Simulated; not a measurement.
## Li₂GeTeO₆, a database entry at a rescaled volume

```
Li Ge Te O
1.0
     2.50503    4.33883    0.00000
    -2.50503    4.33883    0.00000
     0.00000   -2.89255    4.79177
Li Ge Te O
2 1 1 6
Direct
  0.30167 0.30167 0.90501
  0.03233 0.03233 0.09699
  0.50701 0.50701 0.52103
  0.82695 0.82695 0.48085
  0.87300 0.61700 0.72500
  0.23500 0.87300 0.72500
  0.61700 0.23500 0.72500
  0.10300 0.45500 0.27500
  0.71700 0.10300 0.27500
  0.45500 0.71700 0.27500
```

Single point with r2SCAN, no spin polarisation. Cutoff 500 eV, PAW datasets, 6×6×6 Γ-centred k mesh, fermi-dirac filling (width 0.1 eV).

**Charges.** Bader charges in e: Li +0.92, Ge +2.51, Te +3.43, O -1.29. In the mean Te gives up most and O takes most.
**Contacts.** Ge–O at 1.88 Å: least valence density 0.81 e/Å³ and ELF 0.42 there. Te–O at 1.91 Å: least valence density 1.00 e/Å³ and ELF 0.41 there. Li–O at 2.04 Å: least valence density 0.14 e/Å³ and ELF 0.03 there, a closed-shell (ionic or weak) contact. These are pseudo-fields; inside the PAW spheres they differ from the all-electron ones.
**Stress.** The pressure is -0.3 GPa (compression positive), so with the atoms held at these fractions the cell is close to zero pressure. The principal stresses -1.1, 0.1, 0.1 GPa differ, so its shape would change too.
**Forces.** The largest is on O8 (and as large on other atoms): 0.36 eV/Å, components (0.35, 0.11, 0.01). It makes 146° with the line to a nearest neighbour, Te4 at 1.91 Å, pointing away from it.
**Electronic structure.** The gap is 4.19 eV, indirect (the least direct gap found is 4.36 eV). A semilocal functional usually gives too small a gap.

Origin: a database entry at a rescaled volume. 

Time and hardware: the run behind this (10 atoms in its input) took 2.6 min on one thread (processor not recorded). The program was a development build.
